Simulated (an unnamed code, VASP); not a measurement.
**One calculation of MgTe, two programs**

```xyz
2
Lattice="0.0780 2.9724 2.9724 3.0504 0.0000 3.0504 2.9724 2.9724 0.0780" Properties=species:S:1:pos:R:3 pbc="T T T"
Mg    0.0000    0.0000    0.0000
Te    3.0504    2.9724    3.0504
```

Change from the starting cell: strain +0.0525 x Voigt [0, 0, 0, 0, 1, 0], atoms carried along.

Alike in both runs: task single point; functional PBE; k mesh 10 × 10 × 10; occupations gaussian, width 0.05 eV; no spin polarisation.

```csv
,VASP,unnamed code
version,VASP 6.6.1,unnamed code
potentials or method,"VASP PAW PBE potentials, release 64 (Mg, Te)","scalar-relativistic, plane waves, PAW"
plane-wave cutoff (eV),520,420
valence electrons in the cell,8,26
```

|  | VASP | unnamed code | unnamed code less VASP |
| --- | --- | --- | --- |
| gap on the k mesh at the Fermi level (eV) | 0.12 | 0.14 | +0.023 |
| least direct gap on the mesh (eV) | 1.88 | 1.89 | +0.012 |
| pressure (GPa) | 0.7 | 0.8 | +0.06 |
| largest component of the traceless stress (GPa) | 1.61 | 1.61 | -0.001 |

The two sets of potentials don't hold the same shells in valence.

Caveats: spin-orbit coupling is left out, which moves the levels of the heavy elements. A k mesh can miss the band edges.
